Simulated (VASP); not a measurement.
A run of VASP 6.6.1 is set up as follows.

File INCAR:

```
SYSTEM = ZrNi
ALGO = Normal
EDIFF = 1E-7
EDIFFG = -0.005
ENCUT = 600
GGA = PS
IBRION = 2
ISIF = 3
ISMEAR = 1
KPAR = 2
LASPH = .TRUE.
LCHARG = .FALSE.
LREAL = .FALSE.
LWAVE = .FALSE.
NELM = 80
NSW = 90
PREC = Accurate
SIGMA = 0.1
```

KPOINTS

```
k-points
0
G
  12 12 10
  0 0 0
```

Contents of POSCAR:

```
ZrNi                                    
1.0
    1.6309803265     -4.9382253001      0.0000000000
    1.6309803265      4.9382253001     -0.0000000000
    0.0000000000      0.0000000000      4.0129771941
  Zr              Ni            
     2     2
Direct
     0.6387815275976912    0.3612184724023088    0.2500000000000000
     0.3612184724023088    0.6387815275976912    0.7500000000000000
     0.9170830491935806    0.0829169508064194    0.2500000000000000
     0.0829169508064194    0.9170830491935806    0.7500000000000000
```

Potentials or basis: VASP PAW PBE potentials, release 64 (Zr_sv, Ni).

Run with:

```bash
$ cat potpaw_PBE.64/Zr_sv/POTCAR potpaw_PBE.64/Ni/POTCAR > POTCAR
$ mpirun -np 2 vasp_std > vasp.out
```

(1) Predict the band gap on the k mesh.

## Answers

(1) none (metal or under the smearing width).

Caveat: the relaxation stopped at its first step, so nothing moved.

The PBEsol cell relaxation behind this (4 atoms in its input) took 3.5 min of wall time on 2 MPI ranks of Intel Xeon Platinum 8559C (Emerald Rapids). The host was shared, so the time is rough.
